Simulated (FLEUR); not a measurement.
Crystal: LaMg.

```
CELL_PARAMETERS angstrom
3.96500 0.00000 0.00000
0.00000 3.96500 0.00000
0.00000 0.00000 3.96500
ATOMIC_POSITIONS crystal
La 0.50000 0.50000 0.50000
Mg 0.00000 0.00000 0.00000
```

| Quantity | Value |
| --- | --- |
| Program | FLEUR MaX-R8.1 (later development tree) |
| Task | single point |
| Functional | PBE |
| Potentials or basis | all-electron |
| Basis | FLAPW |
| Kmax | 3.8 1/bohr |
| k mesh | 7 × 7 × 7 |
| Occupations | fermi-dirac, width 0.05 eV |
| Spin | no spin polarisation |
| Gmax | 11.8 1/bohr |
| Muffin-tin radii | La 2.66, Mg 2.66 bohr |
| lmax | La 11, Mg 11 |
| Local orbitals a species | La 5, Mg 5 |
| Max iterations | 60 |
| Mixing factor | 0.05 |
| Mixer | Anderson |
| Mixer history | 15 |
| Density convergence | 1e-05 me/bohr^3 |

On this cell: largest force zero by symmetry; band gap on the k mesh none (metal or under the smearing width).

The same run follows on a disturbed copy (atoms moved at random, drawn with an rms of 0.05 Å):

```xyz
2
Lattice="3.9650 0.0000 0.0000 0.0000 3.9650 0.0000 0.0000 0.0000 3.9650" Properties=species:S:1:pos:R:3 pbc="T T T"
La    2.0215    1.9338    2.0333
Mg    0.0084    0.0038    0.0587
```

Problem. What changes?

Solution. The energy (extrapolated to zero smearing) moves by +2.8 meV/atom; largest force 0.179 eV/Å; band gap on the k mesh none (metal or under the smearing width).

Forces on the atoms (eV/Å):
```
La  -0.090  0.153  0.023
Mg   0.090 -0.153 -0.023
```

Of two timed runs behind this (PBE single point; inputs of 2 atoms), the shorter needed 44 s of wall time and the longer 19 min, on one thread of Arm Neoverse V1. Launch command: `inpgen -f crystal.txt -profile fastHighL; fleur_MPI`. The hosts were shared with other jobs, which can slow a run.
